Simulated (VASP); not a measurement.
SnAs:

```
CELL_PARAMETERS angstrom
0.00000 2.84050 2.84050
2.84050 0.00000 2.84050
2.84050 2.84050 0.00000
ATOMIC_POSITIONS crystal
Sn 0.00000 0.00000 0.00000
As 0.50000 0.50000 0.50000
```

* Program: VASP 6.6.1
* Task: relaxation of cell and atoms
* Functional: PBEsol
* Potentials or basis: VASP PAW PBE potentials, release 64 (Sn_d, As)
* Cutoff: 600 eV
* k mesh: 10 × 10 × 10
* Occupations: gaussian, width 0.03 eV
* Spin: no spin polarisation

At the start: pressure 1.5 GPa; volume 22.92 Å³/atom.

Q: Where does the relaxation end?

A: Over 3 steps the energy falls by 2.0 meV/atom and the volume is 23.37 Å³/atom (+2.0 %); space group Fm-3m (No. 225, to 0.05 Å).

Step by step:
```
step  energy change (eV)  largest force (eV/Å)  pressure (GPa)  volume (Å³)
   1              0.0000                0.0000            1.48        45.84
   2             -0.0027                0.0000           -0.79        47.26
   3             -0.0041                0.0000           -0.02        46.73
```

Final structure:
```cif
data_structure
_symmetry_space_group_name_H-M 'P 1'
_symmetry_Int_Tables_number 1
_cell_length_a 4.0431
_cell_length_b 4.0431
_cell_length_c 4.0431
_cell_angle_alpha 60.000
_cell_angle_beta 60.000
_cell_angle_gamma 60.000
_cell_volume 46.73
loop_
_atom_site_label
_atom_site_type_symbol
_atom_site_fract_x
_atom_site_fract_y
_atom_site_fract_z
_atom_site_occupancy
Sn1 Sn 0.00000 0.00000 0.00000 1
As1 As 0.50000 0.50000 0.50000 1
```

Caveat: the PAW data sets were made with another functional, which shifts forces and pressure a little.

Time and hardware: the PBEsol cell relaxation behind this (2 atoms in its input) took 14 s of wall time on 4 MPI ranks of Intel Xeon 6975P-C (Granite Rapids). Launch command: `mpirun -np 4 vasp_std > vasp.out`. The host was shared with other jobs, which can slow a run.
